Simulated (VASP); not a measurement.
# CdTe (P6_3mc) in VASP: further runs

The runs below take CdTe through single point, with r2SCAN.

All numbers are computed with VASP 6.6.1; they aren't measurements. Logs are shortened: lines on timing, memory, paths and dates and some standing lists are left out, and cuts for length are marked.

## (1) Starting point

Symmetry: P6_3mc, No. 186, hexagonal system. The conventional cell has a = 4.633 Å, b = 4.633 Å, c = 7.602 Å, α = 90.00°, β = 90.00°, γ = 120.00°. Around Te (site symmetry 3m) lie 4 Cd at 2.84 to 2.85 Å. Cd (site symmetry 3m) is surrounded by 4 Te at 2.84 to 2.85 Å.

Measurements of this composition are mostly on another form, of space group No. 216.

## (2) Single point, r2SCAN

The input, INCAR:

```
PREC = Accurate
ENCUT = 400
EDIFF = 1E-5
ISMEAR = 0
SIGMA = 0.05
LREAL = F
LASPH = T
NELM = 100
ALGO = Normal
ISIF = 2
LWAVE = F
LCHARG = F
METAGGA = R2SCAN
LMIXTAU = T
NBANDS = 26
ADDGRID = F
```

The input, KPOINTS:

```
regular mesh
0
Gamma
  6 6 3
```

The input, POSCAR:

```
CdTe
1.0
    4.6332671542      0.0000000000      0.0000000000
   -2.3166335771      4.0125270580      0.0000000000
    0.0000000000      0.0000000000      7.6024321800
Te Cd
2 2
Direct
    0.6312480000      0.3140710000      0.8723160000
    0.3231920000      0.6621250000      0.3836760000
    0.6530250000      0.3292040000      0.5078560000
    0.3374040000      0.6721380000      0.0060030000
```

Potentials or basis: VASP PAW PBE potentials, release 64 (Te, Cd).

Command:

```
$ cat potpaw_PBE.64/Te/POTCAR potpaw_PBE.64/Cd/POTCAR > POTCAR
$ mpirun -np 1 vasp_std > vasp.out
```

OUTCAR:

```text
PREC = Accurate
   ENCUT = 400
   EDIFF = 1E-5
   ISMEAR = 0
   LREAL = F
   LASPH = T
   NELM = 100
   ISIF = 2
   METAGGA = R2SCAN

 Found     56 irreducible k-points:

 Following reciprocal coordinates:
            Coordinates               Weight
  0.000000  0.000000  0.000000      1.000000
  0.166667  0.000000  0.000000      2.000000
  0.000000  0.166667  0.000000      2.000000
 -0.166667  0.166667  0.000000      2.000000
  0.333333  0.000000  0.000000      2.000000
  0.000000  0.333333  0.000000      2.000000
   k-points           NKPTS =     56   k-points in BZ     NKDIM =     56   number of bands    NBANDS=     26
   number of dos      NEDOS =    301   number of ions     NIONS =      4
   total plane-waves  NPLWV =  45000
   dimension x,y,z NGX =    30 NGY =   30 NGZ =   50
   dimension x,y,z NGXF=    60 NGYF=   60 NGZF=  100
   ions per type =               2   2
   NGX,Y,Z   is equivalent  to a cutoff of  10.76, 10.76, 10.93 a.u.
   NGXF,Y,Z  is equivalent  to a cutoff of  21.53, 21.53, 21.87 a.u.
 SYSTEM =  unknown system
   PREC   = accura    normal or accurate (medium, high low for compatibility)
   ISTART =      0    job   : 0-new  1-cont  2-samecut
   ICHARG =      2    charge: 1-file 2-atom 10-const
   ISPIN  =      1    spin polarized calculation?
   LNONCOLLINEAR =      F non collinear calculations
   LSORBIT =      F    spin-orbit coupling
   LASPH  =      T    aspherical Exc in radial PAW
   ENCUT  =  400.0 eV  29.40 Ry    5.42 a.u.   7.56  7.56 12.40*2*pi/ulx,y,z
   NELM   =    100;   NELMIN=  2; NELMDL= -5     # of ELM steps
   EDIFF  = 0.1E-04   stopping-criterion for ELM
   LREAL  =      F    real-space projection
   EDIFFG = 0.1E-03   stopping-criterion for IOM
   NSW    =      0    number of steps for IOM
   IBRION =     -1    ionic relax: 0-MD 1-quasi-New 2-CG
   NFREE  =      0    steps in history (QN), initial steepest desc. (CG)
   ISIF   =      2    stress and relaxation
   ISYM   =      2    0-nonsym 1-usesym 2-fastsym
   POTIM  = 0.5000    time-step for ionic-motion
   TEBEG  =    0.0;   TEEND  =   0.0 temperature during run
   PSTRESS=    0.0 pullay stress
   NELECT =      36.0000    total number of electrons
   NUPDOWN=      -1.0000    fix difference up-down
   EMIN   =  10.00;   EMAX   =-10.00  energy-range for DOS
   EFERMI =   0.00;   METHOD = LEGACY
   ISMEAR =     0;   SIGMA  =   0.05  broadening in eV -4-tet -1-fermi 0-gaus
   EFERMI_NEDOS =   21; number of points for ismear=-14 and -15
   IALGO  =     38    algorithm
   IMIX   =      4    mixing-type and parameters
     AMIX     =   0.40;   BMIX     =  1.00
     AMIX_MAG =   1.60;   BMIX_MAG =  1.00
  volume/ion in A,a.u.               =      35.33       238.45
  Fermi-wavevector in a.u.,A,eV,Ry     =   1.037743  1.961049 14.652250  1.076910
  Thomas-Fermi vector in A             =   2.172195
   LORBIT       =      0    0 simple, 1 ext, 2 COOP (PROOUT), +10 PAW based schemes
   METAGGA = R2SCAN    functional components
   LHFCALC =     F    Hartree Fock is set to
   AEXX    =    0.0000 exact exchange contribution
   IVDW    =     0    specifies the selected vdW correction
   LEPSILON=     F    determine dielectric tensor
   LRPA    =     F    only Hartree local field effects (RPA)
 non-spin polarized calculation
 Gauss-broadening in eV      SIGMA  =   0.05
  energy-cutoff  :      400.00
  volume of cell :      141.34
 maximum number of plane-waves:      2583
   NGX = 15   NGY = 15   NGZ = 25

 number of electron      35.9999998 magnetization

 Free energy of the ion-electron system (eV)
  ---------------------------------------------------
  ext. energy  EPLUGINS =         0.00000000
  ---------------------------------------------------
  free energy    TOTEN  =       -93.20575847 eV

  energy without entropy =      -93.20575847  energy(sigma->0) =      -93.20575847

 E-fermi :   2.0427     XC(G=0):  -8.9214

 val. band max:        1.8357540090   @ k =   0.0000   0.0000   0.0000
 cond. band min:       2.9833076459   @ k =   0.0000   0.0000   0.0000
 fundamental gap:      1.1475536369
 Fermi energy:         2.0426634495

 k-point     1 :       0.0000    0.0000    0.0000
  band No.  band energies     occupation
      1      -9.5614      2.00000
      2      -9.1780      2.00000
      3      -6.7129      2.00000
      4      -6.7005      2.00000
      5      -6.6615      2.00000
      6      -6.6427      2.00000
[... 18 lines left out ...]
     25       8.1767      0.00000
     26       9.4426      0.00000

 k-point     2 :       0.1667    0.0000    0.0000
  band No.  band energies     occupation
      1      -9.4801      2.00000
      2      -9.1426      2.00000
      3      -6.7004      2.00000
      4      -6.6881      2.00000
      5      -6.6229      2.00000
      6      -6.6119      2.00000
[... 18 lines left out ...]
     25       8.6014      0.00000
     26       8.8109      0.00000

 k-point     3 :       0.0000    0.1667    0.0000
  band No.  band energies     occupation
      1      -9.4750      2.00000
      2      -9.1424      2.00000
      3      -6.6889      2.00000
      4      -6.6638      2.00000
      5      -6.6315      2.00000
      6      -6.6105      2.00000
[... 18 lines left out ...]
     25       8.5797      0.00000
     26       8.6883      0.00000

 k-point     4 :      -0.1667    0.1667    0.0000
  band No.  band energies     occupation
      1      -9.4753      2.00000
      2      -9.1420      2.00000
      3      -6.6927      2.00000
      4      -6.6624      2.00000
      5      -6.6278      2.00000
      6      -6.6127      2.00000
[... 18 lines left out ...]
     25       8.5895      0.00000
     26       8.6950      0.00000

 k-point     5 :       0.3333    0.0000    0.0000
  band No.  band energies     occupation
      1      -9.3090      2.00000
      2      -9.0810      2.00000
      3      -6.6772      2.00000
      4      -6.6675      2.00000
      5      -6.5825      2.00000
      6      -6.5476      2.00000
[... 18 lines left out ...]
     25       9.1788      0.00000
     26       9.5035      0.00000

 k-point     6 :       0.0000    0.3333    0.0000
  band No.  band energies     occupation
      1      -9.2898      2.00000
      2      -9.0838      2.00000
      3      -6.6495      2.00000
      4      -6.6241      2.00000
      5      -6.5754      2.00000
      6      -6.5448      2.00000
[... 18 lines left out ...]
     25       8.9647      0.00000
     26       9.6394      0.00000

 [... further k-points ...]

------------------------ aborting loop because EDIFF is reached ----------------------------------------

  FORCE on cell =-STRESS in cart. coord.  units (eV):
  Direction    XX          YY          ZZ          XY          YZ          ZX
  --------------------------------------------------------------------------------------
  -------------------------------------------------------------------------------------
  Total       -0.5952041      0.2620972      0.2346617     -0.5772090     -0.3054244     -0.2279424
  in kB       -6.7471235      2.9710847      2.6600814     -6.5431339     -3.4622337     -2.5839130
  external PRESSURE =      -0.3719858 kB  Pullay stress =       0.0000000 kB

 VOLUME and BASIS-vectors are now :
 -----------------------------------------------------------------------------
  energy-cutoff  :      400.00
  volume of cell :      141.34
      direct lattice vectors                 reciprocal lattice vectors
     4.633267154  0.000000000  0.000000000     0.215830421  0.124609752  0.000000000
    -2.316633577  4.012527058  0.000000000     0.000000000  0.249219503  0.000000000
     0.000000000  0.000000000  7.602432180     0.000000000  0.000000000  0.131536852

 POSITION                                       TOTAL-FORCE (eV/Angst)
 -----------------------------------------------------------------------------------
      2.19715      1.26022      6.63172         0.366611      0.360945      0.423410
     -0.03647      2.65679      2.91687        -0.089383     -0.004912     -0.261124
      2.26299      1.32094      3.86094         0.059473     -0.016868     -0.255339
      0.00619      2.69697      0.04564        -0.336701     -0.339164      0.093053
 -----------------------------------------------------------------------------------
    total drift:                                0.002427      0.002770      0.003754

  FREE ENERGIE OF THE ION-ELECTRON SYSTEM (eV)
  ---------------------------------------------------
  free  energy   TOTEN  =       -93.2057584652 eV

  energy  without entropy=      -93.2057584652  energy(sigma->0) =      -93.20575847
```

Run time: 4.9 min. Hardware: 1 thread of Intel Xeon 6975P-C (Granite Rapids), shared host; peak memory 0.28 GiB.

These settings aren't checked as converged: the numbers below hold their error.

Results:

- Free energy: -93.2058 eV
- Pressure: 0.0 GPa
- Largest force: 0.666 eV/Å
- Band gap on the k mesh: 1.15 eV, direct

Caveat: the PAW data sets were made with another functional, which shifts forces and pressure a little; spin-orbit coupling is left out, which moves the levels of the heavy elements.

## (3) Single point, r2SCAN

INCAR: that of step 2 with these lines changed.

```diff
@@ -2,3 +2,3 @@
 ENCUT = 400
-EDIFF = 1E-5
+EDIFF = 1E-6
 ISMEAR = 0
@@ -15,2 +15,2 @@
 NBANDS = 26
-ADDGRID = F
+ADDGRID = T
```

KPOINTS is that of step 2.

The input, POSCAR:

```
CdTe
1.0
    4.6332671542      0.0000000000      0.0000000000
   -2.3166335771      4.0125270580      0.0000000000
    0.0000000000      0.0000000000      7.6024321800
Te Cd
2 2
Direct
    0.6666666667      0.3333333333      0.8746354400
    0.3333333333      0.6666666667      0.3746354400
    0.6666666667      0.3333333333      0.5003645600
    0.3333333333      0.6666666667      0.0003645600
```

Potentials or basis: VASP PAW PBE potentials, release 64 (Te, Cd).

Command:

```
$ cat potpaw_PBE.64/Te/POTCAR potpaw_PBE.64/Cd/POTCAR > POTCAR
$ mpirun -np 1 vasp_std > vasp.out
```

Wall time 2 min (1 thread of Intel Xeon 6975P-C (Granite Rapids), shared host); peak memory 0.28 GiB.

These settings aren't checked as converged: the numbers below hold their error.

Results:

```
Free energy            : -93.2691 eV
Pressure               : -0.3 GPa
Band gap on the k mesh : 1.19 eV, direct
```

Caveat: the PAW data sets were made with another functional, which shifts forces and pressure a little; spin-orbit coupling is left out, which moves the levels of the heavy elements.

## (4) Single point, r2SCAN

INCAR is that of step 3.

KPOINTS is that of step 3.

The input, POSCAR:

```
CdTe
1.0
    4.6332671542      0.0000000000      0.0000000000
   -2.3166335771      4.0125270580      0.0000000000
    0.0000000000      0.0000000000      7.6024321800
Te Cd
2 2
Direct
    0.6312480000      0.3140710000      0.8723160000
    0.3231920000      0.6621250000      0.3836760000
    0.6530250000      0.3292040000      0.5078560000
    0.3374040000      0.6721380000      0.0060030000
```

Command:

```
$ cat potpaw_PBE.64/Te/POTCAR potpaw_PBE.64/Cd/POTCAR > POTCAR
$ mpirun -np 1 vasp_std > vasp.out
```

Run time: 6.5 min. Hardware: 1 thread of Intel Xeon 6975P-C (Granite Rapids), shared host; peak memory 0.37 GiB.

The run converged, but some of its settings lie outside the range that counts as converged, so its numbers aren't taken as properties of the crystal.

Results:

| Item | Value |
| --- | --- |
| Free energy | -93.2060 eV |
| Pressure | 0.0 GPa |
| Largest force | 0.667 eV/Å |
| Band gap on the k mesh | 1.14 eV, direct |

Caveat: the PAW data sets were made with another functional, which shifts forces and pressure a little; spin-orbit coupling is left out, which moves the levels of the heavy elements.

(Part 1 of 2 ends here.)
